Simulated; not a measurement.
# An input for Ni$_{3}$S$_{4}$

We look at Ni$_{3}$S$_{4}$: an experimental structure (space group Fd-3m), with 14 atoms per cell. Source: COD entry 9009863, which need not be the ambient phase.

Theory: DFT, PBE, PAW, plane waves, scalar-relativistic.

```yaml
crystal:
  lattice:
    - [0.0, 4.7285, 4.7285]
    - [4.7285, 0.0, 4.7285]
    - [4.7285, 4.7285, 0.0]
  atoms:
    - { symbol: Ni, position: [0.5, 0.5, 0.5] }
    - { symbol: Ni, position: [0.75, 0.75, 0.75] }
    - { symbol: Ni, position: [0.125, 0.125, 0.125] }
    - { symbol: Ni, position: [0.625, 0.125, 0.125] }
    - { symbol: Ni, position: [0.125, 0.125, 0.625] }
    - { symbol: Ni, position: [0.125, 0.625, 0.125] }
    - { symbol: S, position: [0.365, 0.365, 0.365] }
    - { symbol: S, position: [0.345, 0.885, 0.885] }
    - { symbol: S, position: [0.365, 0.365, 0.905] }
    - { symbol: S, position: [0.885, 0.345, 0.885] }
    - { symbol: S, position: [0.905, 0.365, 0.365] }
    - { symbol: S, position: [0.885, 0.885, 0.885] }
    - { symbol: S, position: [0.365, 0.905, 0.365] }
    - { symbol: S, position: [0.885, 0.885, 0.345] }
hamiltonian:
  xc: pbe
  pseudopotentials: { kind: paw }
basis:
  ecutwfc: 420
kpoints:
  mp_grid: { grid: [3, 3, 3] }
scf:
  occupations: { method: gaussian, width: 0.02 }
  lower_state_search: "off"
  algorithm: density_mixing
  max_iter: 50
  mixing: { algorithm: broyden, ndim: 8, beta: 2.0 }
output:
  forces: true
  stress: true
```

Spin is off, though the compound may be magnetic.

Launched as:
```sh
dft run input.yaml --threads 2 --pin off --max-ram 5120MiB --backend cpu --events-out ev --progress --plain --runs-dir out
```

Machine: 2 threads of Arm Neoverse V1, on a shared host.

Task: Does the program run this input?

Result: No, it refuses it: invalid value for `scf.mixing.beta`: must be finite and in (0, 1]; got 2

Task: What has to change?

Result: The setting at fault is “Broyden, β 2.0, history 8”: with the default settings (MSR1 mixing, preconditioner Resta) the same cell converges in 7 iterations, with no gap on the k-mesh. Changes that cure it: β lowered to 0.5 (11 iterations).
